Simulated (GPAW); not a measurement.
The system is Co3W.

```
W Co
1.0
     3.56687    0.00000    0.00000
     0.00000    3.56687    0.00000
     0.00000    0.00000    3.56687
W Co
1 3
Cartesian
  0.0000 0.0000 0.0000
  0.0000 1.7834 1.7834
  1.7834 0.0000 1.7834
  1.7834 1.7834 0.0000
```

The cell comes from a database or a generator and needn't be the stable form of this composition.

Base run:

- Program: GPAW 26.7.0
- Functional: PBEsol
- Potentials or basis: PAW data sets generated in the run's folder for this functional
- Cutoff: 600 eV
- Basis: pw
- k mesh: 8 × 8 × 8
- Occupations: fermi-dirac, width 0.05 eV
- Spin: collinear spin, ferromagnetic start
- Starting moments: [0.0, 2.0, 2.0, 2.0] μB
- Hubbard terms: Co d U = 1 eV

Its results: pressure -3.9 GPa; net moment 0.91 μB per cell; site moments W -0.17; Co +0.41 μB.

**Question.** After a change of settings the same cell gave: pressure 28.2 GPa; net moment 6.10 μB per cell; site moments W +0.17; Co +2.02 μB. Which change was it?
A. hubbard terms from Co d U = 1 eV to none
B. hubbard terms from Co d U = 1 eV to Co d U = 6 eV
C. hubbard terms from Co d U = 1 eV to Co d U = 4 eV

**Answer.** C.

Caveats: the U is typed as a test and isn't derived for this compound; the pressure on the cell as given is tens of GPa (some runs).

Wall times with 4 atoms in the input: PBEsol band structure, 5.5 min; PBEsol+U band structure (4 runs), 5.3 to 6.6 min each. They ran on one thread of Arm Neoverse V1. Each time covers all that its run computed. The hosts were shared with other jobs.
